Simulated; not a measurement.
## All-electron card of Li3Hg

```
Li Hg
1.0
     0.00000    3.28050    3.28050
     3.28050    0.00000    3.28050
     3.28050    3.28050    0.00000
Li Hg
3 1
Direct
  0.25000 0.25000 0.25000
  0.75000 0.75000 0.75000
  0.50000 0.50000 0.50000
  0.00000 0.00000 0.00000
```

Atom numbers follow the list: Li1, Li2, Li3, Hg4.

The cell is COD entry 1539517, as deposited and not checked against the literature; nothing was relaxed. It is an old determination, and later ones may differ.

No spin–orbit coupling, which matters for the heavy atoms here.

Methods: DFT, PBE, all-electron LAPW, scalar-relativistic; DFT, PBE, PAW with the program's default frozen-core files, scalar-relativistic.

For LAPW: a Γ-centred 10×10×10 k mesh, Fermi–Dirac smearing of 0.08 eV, basis error target 0.5 meV/atom, no spin polarisation. PAW takes a cutoff of 420 eV at this cell. The runs share mesh, smearing and spin set-up. Values come from LAPW unless marked.

* Pressure at this cell: -2.2 kbar
* Band gap: none: with an odd electron count and no spin polarisation the bands can't all be full, a metal in this set-up (spin order or a larger cell could open a gap)
* Density of states at the Fermi level (0.2 eV bin): 1.80 states/eV per cell
* Löwdin charges (with 0.70 e of the cell spilling out of the atomic basis, so their sizes and signs hang on that basis): Li1 0.04, Li3 0.12, Hg4 0.50 e
* Bader charges (from the PAW run): Li1 +0.82, Li3 +0.82, Hg4 -2.47 e
* Volume per atom: 17.65 Å³

Timing: of two timed runs behind this (inputs of 4 atoms), the shorter took 28 s of wall time and the longer 29 s, on one thread of Arm Neoverse V1. Launch command: `dft run input.yaml --threads 1 --pin off --max-ram 4096MiB --backend cpu --events-out ev --progress --plain --runs-dir out`. The hosts were shared, so the times are rough. The program was a development build.
